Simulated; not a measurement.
Density of states of ZrBr (R-3m, a = 3.486 Å, b = 3.486 Å, c = 28.001 Å, α = 90.00°, β = 90.00°, γ = 120.00°), in states per eV and primitive cell, averaged over bins of 0.5 eV. The calculation used an electronic-structure code, DFT PBE+D3(BJ), scalar-relativistic, plane waves, PAW.

Cutoff 420 eV; k points 15×15×15 on the computed 4-atom cell (Γ-centred); Gaussian smearing, width 0.10 eV; no spin polarisation.

The cell is relaxed at this level. The states (both spins) are summed by tetrahedra on a 23×23×23 mesh at the self-consistent density. Energies are bin centres; the table starts no lower than −8 eV and ends at 6 eV, or lower where the solved bands end.

It is a metal at this level.

```csv
E − E_F (eV),total,Zr 4d,Br 4p,Zr 5s,Br 4s
-6.90,2.42,0.23,2.02,0.13,0.01
-6.40,4.05,0.41,3.39,0.17,0.02
-5.90,2.81,0.24,2.17,0.28,0.07
-5.40,5.84,0.77,4.64,0.22,0.12
-4.90,2.87,0.37,2.37,0.05,0.03
-4.40,3.42,0.44,2.90,0.03,0.01
-3.90,2.32,0.32,1.97,0.01,0.00
-3.40,0.26,0.04,0.22,0.00,0.00
-2.90,0.02,0.00,0.00,0.01,0.00
-2.40,1.90,1.04,0.33,0.43,0.02
-1.90,3.64,2.69,0.35,0.47,0.01
-1.40,4.16,3.15,0.29,0.44,0.02
-0.90,1.75,1.41,0.14,0.10,0.01
-0.40,0.41,0.37,0.02,0.01,0.00
0.10,1.77,1.64,0.05,0.02,0.01
0.60,6.00,5.14,0.58,0.05,0.03
1.10,3.32,2.78,0.36,0.03,0.03
1.60,3.27,2.76,0.27,0.05,0.04
2.10,2.98,2.46,0.24,0.06,0.04
2.60,2.26,1.88,0.13,0.06,0.02
3.10,5.30,4.52,0.27,0.11,0.06
3.60,4.47,3.50,0.31,0.19,0.11
```

The columns after the total are the main Löwdin projections on the occupied valence shells of the potentials; 2 others are left out. The rest of the total lies in those, in shells that are empty in the free atom, which aren't projected, and between the atoms.

Wall time of the runs with 4 atoms in the input: PBE+D3(BJ) cell relaxation, 27 s on one thread of Intel Xeon 6975P-C (Granite Rapids); PBE+D3(BJ) single point, 1.7 min on one thread (processor not recorded). Launch command: `dft run input.yaml --threads 1 --pin off --max-ram 2560MiB --backend cpu --events-out ev --progress --plain --runs-dir out`. Each time covers all that its run computed. Some hosts were shared with other jobs. The program was a development build.
